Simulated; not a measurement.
ZrO2:

```
CELL_PARAMETERS angstrom
5.14870 0.00000 0.00000
0.00000 5.20230 0.00000
-0.84776 0.00000 5.25516
ATOMIC_POSITIONS crystal
Zr 0.27620 0.46030 0.70900
Zr 0.72380 0.96030 0.79100
Zr 0.72380 0.53970 0.29100
Zr 0.27620 0.03970 0.20900
O 0.06940 0.16850 0.84630
O 0.93060 0.66850 0.65370
O 0.93060 0.83150 0.15370
O 0.06940 0.33150 0.34630
O 0.44900 0.74410 0.97920
O 0.55100 0.24410 0.52080
O 0.55100 0.25590 0.02080
O 0.44900 0.75590 0.47920
```

A run of the program on this cell left the log below. Logs are shortened: lines on timing, memory, paths and dates and some standing lists are left out, and cuts for length are marked.

```text
Warning: RAYON_NUM_THREADS=2 ignored (pool sized by the plan → 2); use --threads N
scf.n_extra_bands = 30 over 48 filled bands (N_el = 96.0): the run solves 78 bands
Engine: dft, aarch64-unknown-linux-gnu
Pseudopotentials: kind: paw
Pseudopotential: Zr, paw, valence charge 12, recommended cutoff 420 eV (normal), Zr.paw
Pseudopotential: O, paw, valence charge 6, recommended cutoff 420 eV (normal), O.paw
Functional definition: PBE
  parameter kappa = 0.804
[... 60 lines left out ...]
  atom  11  O      0.03213392     0.11193893     0.03163978
  atom  12  O     -0.03213392     0.11193893    -0.03163978
  max |Σ_I F_I| component: 1.39e-17 eV/Å
--- Stress (GPa, compression-positive) ---
        4.788634       0.000000      -0.341682
        0.000000       5.279188       0.000000
       -0.341682       0.000000       4.679256
  P = ⅓ Tr σ = 4.9157 GPa (49.157 kbar)
--- Band table (eV; the first three rows and the last of 39) ---
  k-point 0: bands = ["-37.0017", "-36.9398", "-36.9315", "-36.9314", "-15.6521", "-15.5924", "-15.5845", "-15.2419", "-15.1592", "-15.1026", "-15.0444", "-15.0121", "-14.9747", "-14.9405", "-14.8989", "-14.8223", "-7.0898", "-6.1141", "-5.9509", "-5.8598", "-5.2915", "-5.2137", "-5.0011", "-4.8969", "5.5040", "5.5081", "5.9611", "6.1083", "6.1112", "6.4594", "7.3044", "7.4624", "7.7360", "7.9303", "7.9831", "8.0420", "8.6404", "8.6847", "8.7334", "8.7794", "8.8886", "9.3322", "9.4251", "9.7110", "9.9315", "10.0267", "10.3110", "10.5254", "14.5626", "14.9054", "15.1821", "15.4521", "15.5348", "15.9325", "16.0276", "16.3364", "16.3863", "16.9143", "16.9967", "17.0581", "17.3380", "17.4907", "17.8531", "18.5934", "18.6126", "18.9238", "19.6630", "19.8510", "20.2801", "22.5849", "22.8683", "22.9813", "23.7951", "23.9917", "24.9402", "25.0579", "25.3289", "25.5348"]
  k-point 1: bands = ["-36.9957", "-36.9450", "-36.9321", "-36.9316", "-15.6152", "-15.5568", "-15.5266", "-15.2839", "-15.2168", "-15.0702", "-15.0409", "-15.0342", "-14.9797", "-14.9390", "-14.9079", "-14.8827", "-6.9322", "-6.0675", "-5.9341", "-5.8376", "-5.3460", "-5.2770", "-5.0876", "-4.9401", "5.5984", "5.6966", "6.0470", "6.2043", "6.3656", "6.5939", "7.1728", "7.4225", "7.5631", "7.8213", "7.9737", "8.1668", "8.3129", "8.5579", "8.6277", "8.9052", "8.9934", "9.1434", "9.3427", "9.7047", "9.8477", "9.9815", "10.1902", "10.3721", "14.6101", "14.9125", "14.9929", "15.4196", "15.7626", "15.9385", "16.2195", "16.3005", "16.5339", "16.6661", "17.0754", "17.4426", "17.4497", "17.6920", "17.8693", "18.5569", "18.5839", "19.0026", "19.4552", "19.8950", "20.1798", "21.6776", "23.0471", "23.2966", "24.0289", "24.0721", "24.7494", "25.3371", "25.5604", "25.6682"]
  k-point 2: bands = ["-36.9799", "-36.9604", "-36.9322", "-36.9319", "-15.5111", "-15.4702", "-15.4078", "-15.3556", "-15.3256", "-15.1522", "-15.0245", "-15.0136", "-15.0030", "-14.9740", "-14.9338", "-14.9275", "-6.5281", "-6.0634", "-5.9593", "-5.8952", "-5.3698", "-5.2662", "-5.2620", "-5.0851", "5.8656", "6.0958", "6.2220", "6.4263", "6.8705", "6.8911", "7.0379", "7.0854", "7.1859", "7.7826", "7.8223", "7.9401", "8.0730", "8.4143", "8.4670", "8.9036", "8.9409", "9.1553", "9.2206", "9.6371", "9.8113", "9.8697", "10.0088", "10.1282", "14.7173", "14.8508", "15.0039", "15.1695", "15.9668", "15.9803", "16.4289", "16.4807", "16.5499", "16.5896", "17.1873", "17.3864", "18.0200", "18.0440", "18.2112", "18.4885", "18.5369", "18.9712", "19.3575", "19.8986", "20.0493", "20.4447", "23.3073", "23.7053", "23.9642", "24.4654", "24.5838", "25.1246", "25.7667", "26.0183"]
  k-point 38: bands = ["-36.9696", "-36.9594", "-36.9393", "-36.9358", "-15.5878", "-15.5535", "-15.4830", "-15.4162", "-15.2151", "-15.1142", "-15.0424", "-15.0050", "-14.9548", "-14.9361", "-14.9039", "-14.8812", "-6.4443", "-6.2139", "-5.9677", "-5.9171", "-5.3697", "-5.3324", "-5.0862", "-5.0659", "6.0468", "6.1978", "6.4123", "6.4356", "6.5725", "6.8077", "6.9650", "7.0047", "7.4112", "7.7593", "7.9036", "8.2054", "8.2597", "8.3301", "8.6784", "8.9135", "8.9827", "9.2421", "9.3224", "9.3428", "9.5983", "9.6595", "9.7722", "9.8914", "14.6853", "14.8129", "15.0787", "15.3109", "15.7694", "15.8214", "15.9561", "16.0881", "16.3284", "16.5328", "17.1031", "17.3699", "17.6807", "17.7585", "18.4175", "18.8831", "19.0946", "19.3148", "19.6704", "19.8735", "20.7280", "21.3726", "21.7371", "22.1465", "23.4530", "23.7066", "24.3761", "24.7588", "26.4463", "26.6465"]
```

Question: Write the input and the command behind it.

Answer: Band structure with PBE, no spin polarisation. The files as run (others can give the same):

input.yaml
```yaml
crystal:
  lattice:
    - [5.1487, 0.0, 0.0]
    - [0.0, 5.2023, 0.0]
    - [-0.8477618041, 0.0, 5.2551587544]
  atoms:
    - { symbol: Zr, position: [0.2762, 0.4603, 0.709] }
    - { symbol: Zr, position: [0.7238, 0.9603, 0.791] }
    - { symbol: Zr, position: [0.7238, 0.5397, 0.291] }
    - { symbol: Zr, position: [0.2762, 0.0397, 0.209] }
    - { symbol: O, position: [0.0694, 0.1685, 0.8463] }
    - { symbol: O, position: [0.9306, 0.6685, 0.6537] }
    - { symbol: O, position: [0.9306, 0.8315, 0.1537] }
    - { symbol: O, position: [0.0694, 0.3315, 0.3463] }
    - { symbol: O, position: [0.449, 0.7441, 0.9792] }
    - { symbol: O, position: [0.551, 0.2441, 0.5208] }
    - { symbol: O, position: [0.551, 0.2559, 0.0208] }
    - { symbol: O, position: [0.449, 0.7559, 0.4792] }
hamiltonian:
  xc: pbe
  pseudopotentials: { kind: paw }
kpoints:
  mp_grid: { grid: [5, 5, 5] }
  band_path:
    path:
      - [[0.0, 0.0, 0.0], [0.0, 0.0, 0.5], [-0.433986103, 0.0, 0.5714582014], [-0.5, 0.0, 0.5], [-0.5, 0.5, 0.5], [-0.566013897, 0.5, 0.4285417986], [-0.5, 0.5, 0.0], [-0.5, 0.0, 0.0], [-0.566013897, 0.0, 0.4285417986]]
      - [[-0.433986103, 0.5, 0.5714582014], [0.0, 0.5, 0.5], [0.0, 0.5, 0.0]]
      - [[0.0, 0.0, 0.5], [0.0, 0.5, 0.5]]
    npoints: 10
scf:
  occupations: { method: fermi_dirac, width: 0.05 }
  n_extra_bands: 30
output:
  forces: true
  stress: true
  eigenvalues: true
  fatbands: true
```

Potentials or basis: built-in PAW.
The run is started by
```bash
$ dft run input.yaml --threads 2 --pin off --max-ram 5120MiB --backend cpu --events-out ev --progress --plain --runs-dir out
```

Caveat: the pressure holds a Pulay correction of +0.7 GPa for the finite cutoff.

Run time: the PBE band structure behind this (12 atoms in its input) took 50 s on 2 threads of Arm Neoverse V1, with a peak memory of 0.79 GiB. The host was shared, and the program was a development build.
